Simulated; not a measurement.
This GaSe structure is the end of a relaxation. It was relaxed at this level from a cell as deposited in COD.

Computed with DFT PBE, scalar-relativistic, plane waves, PAW. Cutoff 420 eV, Γ-centred mesh, Gaussian smearing, no spin polarisation.

```yaml
crystal:
  lattice:
    - [3.81507, 0.00000, 0.00000]
    - [-1.90754, 3.30395, 0.00000]
    - [0.00000, 0.00000, 18.21314]
  atoms:
    - { symbol: Ga, position: [0.33333, 0.66667, 0.18223] }
    - { symbol: Ga, position: [0.66667, 0.33333, 0.68223] }
    - { symbol: Ga, position: [0.33333, 0.66667, 0.31777] }
    - { symbol: Ga, position: [0.66667, 0.33333, 0.81777] }
    - { symbol: Se, position: [0.33333, 0.66667, 0.61789] }
    - { symbol: Se, position: [0.66667, 0.33333, 0.11789] }
    - { symbol: Se, position: [0.33333, 0.66667, 0.88211] }
    - { symbol: Se, position: [0.66667, 0.33333, 0.38211] }
```

Formation energies are uncorrected and refer to the elements' standard structures at the same level.

Task: What space group does it have?

Result: P6_3/mmc (No. 194). Conventional cell: a = 3.815 Å, c = 18.213 Å. Ga is surrounded by 1 Ga at 2.47 Å and 3 Se at 2.49 Å; Se has 3 Ga at 2.49 Å.

Task: What is its formation energy per atom?

Result: −0.595 eV/atom. Whether it is stable depends on the other phases of the system, which aren't compared here.

Task: Is it a metal?

Result: No, the gap on the 12×12×2 mesh is 1.34 eV.

The last run used a 12×12×2 mesh (in the run's order of axes) for its 8-atom cell and Gaussian smearing of 0.02 eV. No dispersion correction is applied, so the spacing and binding between layers, chains or molecules are poorly described. Kohn–Sham gaps at this level usually fall short of measured ones. The reference form of Se is held partly by dispersion forces, which this level lacks. Symmetry constrained the relaxation, so the result can be a saddle point.

Wall time of the runs with 8 atoms in the input, where recorded: PBE single point, 7.5 s; PBE cell relaxation (2 runs), 57 s to 5.1 min each. They ran on one thread of AMD EPYC 7R43 (Zen 3). Launch command: `dft run input.yaml --threads 1 --pin off --max-ram 2560MiB --backend cpu --events-out ev --progress --plain --runs-dir out`. This isn't a like-for-like benchmark. The hosts were shared with other jobs. The program was a development build.
